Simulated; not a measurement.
Settings and field gradients in LiH₂BrO

Cell: a COD entry, ions relaxed with PBE at fixed cell.

Space group Cmcm (No. 63); a = 8.0615, b = 7.9944, c = 7.9461 Å.

| site | Wyckoff | site symmetry | x | y | z |
| --- | --- | --- | --- | --- | --- |
| Li1 | 4c | m2m | 0.5000 | 0.8097 | 0.2500 |
| Li3 | 4a | 2/m.. | 0.0000 | 0.0000 | 0.5000 |
| H | 16h | 1 | 0.5953 | 0.8072 | 0.5628 |
| Br | 8g | ..m | 0.2444 | 0.0301 | 0.2500 |
| O | 8f | m.. | 0.5000 | 0.7581 | 0.5018 |

One atom of each set is listed; the run and its k-mesh use a cell of 20 atoms with edges of 5.68, 5.68, 7.95 Å.

Reference run. Computed with an electronic-structure code: DFT, PBE, plane waves and PAW, scalar-relativistic, 420 eV cutoff, Γ-centred 4×4×3 k-points, Fermi–Dirac smearing 0.02 eV.

It gives V_zz (10²¹ V/m²) O -13.52 (η 0.74), H 3.45 (η 0.12), Br 2.72 (η 0.74), among others. Each of these runs changes the input as listed (caps on SCF iterations aside):

A. magnetization: not typed → {spin_polarized: true}; hamiltonian.xc: pbe → r2scan
B. kpoints.mp_grid.grid: [4, 4, 3] → [6, 6, 4]; scf.occupations.method: fermi_dirac → cold; scf.occupations.width: 0.02 → 0.2; scf.initial_density.chi_scale: not typed → 0.1

Question: How does each run end, and how far do the gradients move?

Answer: 

```json
{"run": "A", "O V_zz (η)": "-13.97 (0.74)", "H V_zz (η)": "3.37 (0.13)", "Br V_zz (η)": "2.53 (0.71)", "largest change of a gradient tensor, all atoms": "0.44", "note": "converged; another functional; cutoff taken 500 eV"}
{"run": "B", "O V_zz (η)": "-13.52 (0.74)", "H V_zz (η)": "3.45 (0.12)", "Br V_zz (η)": "2.72 (0.74)", "largest change of a gradient tensor, all atoms": "0.00", "note": "converged"}
```

Run A moves them most, on O (V_zz from -13.52 to -13.97); against its own size the tensor moves most on Br among sites above 0.3 (by 0.23, V_zz from 2.72 to 2.53).

Run A changes magnetization, hamiltonian.xc together, so the table can't tell their shares apart.

On the reference run: With these PAW files V_zz is typically within 2 to 3 % of all-electron values, but misses above 10 % occur on Li. The lattice is static: at room temperature water may turn and average the couplings of its hydrogen. The entry's hydrogen positions were far off; the other atoms hardly move on relaxation.

Cost: 3 timed runs behind this (inputs of 20 atoms) took 30 to 75 s of wall time each, on one thread of Intel Xeon Platinum 8488C (Sapphire Rapids). Launch command: `dft run input.yaml --threads 1 --pin off --max-ram 2560MiB --backend cpu --events-out ev --progress --plain --runs-dir out`. The hosts were shared with other jobs. The program was a development build.
